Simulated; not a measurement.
Level of theory: DFT PBE, scalar-relativistic, plane waves, PAW. Settings: cutoff 420 eV, Γ-centred meshes spaced at most about 0.3 Å⁻¹, and about 0.25 Å⁻¹ or finer for metals (2π included), Gaussian smearing. No spin polarisation.

Each guess is relaxed in cell and atoms at zero pressure, on a coarse mesh first where it starts far from rest and then on a converged one. The steps can't lower the symmetry of the start, but it can rise. Energies are static (0 K, no zero-point motion).

Two unrelaxed guesses for BeAu:

A.

```cif
data_structure
_symmetry_space_group_name_H-M 'Fm-3m'
_symmetry_Int_Tables_number 225
_cell_length_a 4.5491
_cell_length_b 4.5491
_cell_length_c 4.5491
_cell_angle_alpha 90.000
_cell_angle_beta 90.000
_cell_angle_gamma 90.000
_cell_volume 94.14
loop_
_atom_site_label
_atom_site_type_symbol
_atom_site_symmetry_multiplicity
_atom_site_Wyckoff_symbol
_atom_site_fract_x
_atom_site_fract_y
_atom_site_fract_z
_atom_site_occupancy
Be1 Be 4 a 0.00000 0.00000 0.00000 1
Au1 Au 4 b 0.50000 0.00000 0.00000 1
```

B.

```cif
data_structure
_symmetry_space_group_name_H-M 'P4_2/mmc'
_symmetry_Int_Tables_number 131
_cell_length_a 3.1949
_cell_length_b 3.1949
_cell_length_c 5.6197
_cell_angle_alpha 90.000
_cell_angle_beta 90.000
_cell_angle_gamma 90.000
_cell_volume 57.36
loop_
_atom_site_label
_atom_site_type_symbol
_atom_site_symmetry_multiplicity
_atom_site_Wyckoff_symbol
_atom_site_fract_x
_atom_site_fract_y
_atom_site_fract_z
_atom_site_occupancy
Be1 Be 2 e 0.00000 0.00000 0.75000 1
Au1 Au 2 c 0.50000 0.00000 0.50000 1
```

Question: Which guess leads to the lower structure, and by how much?

Answer: A ends lower, by 173 meV/atom. A: Fm-3m at 11.8 Å³/atom → Fm-3m (rock salt type) at 14.3 Å³/atom; B: P4_2/mmc at 14.3 Å³/atom → P4_2/mmc at 15.1 Å³/atom. Counting all near atoms (those within 1.25 times the shortest distance at each site; a plus sign parts nearer from farther groups), the end of A has Be 6, Au 6 and the end of B has Be 4+4, Au 4+4. End of A. Conventional cell: a = 4.855 Å. Around Be lie 6 Au at 2.43 Å; around Au lie 6 Be at 2.43 Å. End of B. Conventional cell: a = 2.745 Å, c = 8.005 Å. Be is surrounded by 4 Au at 2.43 Å and 4 Be at 2.75 Å; around Au lie 4 Be at 2.43 Å and 4 Au at 2.75 Å.

Ends held by symmetry can be saddle points. Neither end is the lowest form computed: that has the FeSi (B20) type, space group P2_13 (No. 198), is reached from a Materials Project cell and lies 244 meV/atom below the better end. Even the lowest of the cells shown lies +0.10 eV/atom against the elements. These runs have no spin–orbit coupling, which can matter for Au. Some types were kept out of the candidates beforehand, so the set may lack a known form.
